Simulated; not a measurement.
Polymorphs of Ag

Method: DFT r2SCAN, scalar-relativistic, plane waves, PAW. Settings: cutoff 500 eV, Γ-centred meshes no coarser than 0.19 Å⁻¹ for metals and 0.3 Å⁻¹ for insulators (2π included), Gaussian smearing.

Temperature and zero-point effects are left out. Larger cells and other orderings weren't all tried, so the list isn't exhaustive. The k mesh leaves about 4 meV/atom of noise in metals. No run is spin-polarised.

```tsv
#	started from	space group	atoms	V (Å³/atom)	ΔE (meV/atom)	gap on mesh (eV)
1	database cell	Fm-3m (No. 225)	1	17.3	0	0.00
2	database cell	P6_3/mmc (No. 194)	4	17.3	5	0.00
3	database cell	R-3m (No. 166)	3	17.3	5	0.00
4	database cell	P6_3/mmc (No. 194)	2	17.3	7	0.00
5	alpha-gallium type, changed	I4/mmm (No. 139)	1	17.4	34	0.00
6	database cell	Im-3m (No. 229)	1	17.4	37	0.00
7	omega type	P6/mmm (No. 191)	3	17.7	68	0.00
8	beta-tungsten (A15) type	Pm-3n (No. 223)	8	17.8	99	0.00
9	black phosphorus type, changed	Fmmm (No. 69)	2	18.2	122	0.00
10	simple hexagonal type	P6/mmm (No. 191)	1	18.8	193	0.00
11	beta-tin type	I4_1/amd (No. 141)	2	19.1	247	0.00
12	simple cubic type	Pm-3m (No. 221)	1	20.0	340	0.00
13	diamond type	Fd-3m (No. 227)	2	28.3	871	0.00
```

The first two are tied within the noise. The first: Space group Fm-3m (No. 225), cubic, a = 4.104 Å. Ag has 12 Ag at 2.90 Å.

```cif
data_structure
_symmetry_space_group_name_H-M 'Fm-3m'
_symmetry_Int_Tables_number 225
_cell_length_a 4.1042
_cell_length_b 4.1042
_cell_length_c 4.1042
_cell_angle_alpha 90.000
_cell_angle_beta 90.000
_cell_angle_gamma 90.000
_cell_volume 69.13
loop_
_atom_site_label
_atom_site_type_symbol
_atom_site_symmetry_multiplicity
_atom_site_Wyckoff_symbol
_atom_site_fract_x
_atom_site_fract_y
_atom_site_fract_z
_atom_site_occupancy
Ag1 Ag 4 a 0.00000 0.00000 0.00000 1
```

The second: Space group P6_3/mmc (No. 194), hexagonal, a = 2.903 Å, c = 9.483 Å. Around Ag on Wyckoff site a (2 atoms of the primitive cell) lie 12 Ag at 2.90 Å; Ag on Wyckoff site c (2 atoms of the primitive cell) has 12 Ag at 2.90 Å.

Time and hardware: 24 of the runs behind this (r2SCAN cell relaxation) took 3 s to 4.6 min of wall time each (median 56 s), on 1 to 8 threads of various AMD EPYC, Arm Neoverse and Intel Xeon processors (where recorded). Some hosts were shared, and the program was a development build.
